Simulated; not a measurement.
## Calculated ¹⁷O NMR of the central transition for LuVO₄

Cell: a COD entry (the cell was measured well above room temperature) whose atoms were relaxed with PBE, the cell held.

Space group I4_1/amd:1 (No. 141); a = 7.0265, c = 6.2423 Å.

| site | Wyckoff | site symmetry | x | y | z |
| --- | --- | --- | --- | --- | --- |
| Lu | 4a | -4m2 | 0.0000 | 0.5000 | 0.2500 |
| V | 4b | -4m2 | 0.0000 | 0.0000 | 0.5000 |
| O | 16h | .m. | 0.0000 | 0.1876 | 0.3247 |

One atom of each set is listed; the run and its k-mesh use a cell of 12 atoms with edges of 5.87, 5.87, 5.87 Å.

The numbers come from a DFT calculation (PBE, plane waves and PAW, scalar-relativistic, 420 eV cutoff, Γ-centred 5×5×5 k-points, Fermi–Dirac smearing 0.02 eV).

¹⁷O has I = 5/2 and Q = -25.58 mb (Pyykkö 2018); at 14.1 T its Larmor frequency is ν₀ = 81.4 MHz. Only the quadrupole interaction is simulated: positions count from each site's isotropic chemical shift, and J coupling is left out, as are shift anisotropy and dipolar coupling, which fast spinning averages.

Simulated pattern of one O site (fast magic-angle spinning, Gaussian broadening 0.01 kHz):

offset (kHz), height and a bar:
```
  -0.3291          0 
  -0.3141          4 #
  -0.2991         11 ###
  -0.2840         19 ######
  -0.2690         21 ######
  -0.2540         22 #######
  -0.2389         24 #######
  -0.2239         26 ########
  -0.2089         28 ########
  -0.1939         32 #########
  -0.1788         49 ###############
  -0.1638        100 ##############################
  -0.1488         98 #############################
  -0.1337         91 ###########################
  -0.1187         65 ###################
  -0.1037         53 ################
  -0.0887         46 ##############
  -0.0736         41 ############
  -0.0586         38 ###########
  -0.0436         35 ##########
  -0.0285         32 ##########
  -0.0135         30 #########
   0.0015         11 ###
   0.0165          0
```

Problem. Which |C_Q| and η does the pattern imply?

Solution. The pattern spans 0.313 kHz before broadening and its centre of gravity is at -0.139 kHz, which fixes P_Q; the places of the horns and steps fix η. That gives P_Q = 1.37 MHz, |C_Q| = 1.23 MHz and η = 0.86. The sign of C_Q can't be read from the pattern.

The relaxation (4 steps) took 79 s of wall time (79 s of CPU time) and 0.58 GiB at its peak, on 1 thread of Arm Neoverse V2 (aarch64; 8 cores open to the job, memory cap 2.5 GiB, no GPU), a shared host with a load of 0.5 a core.
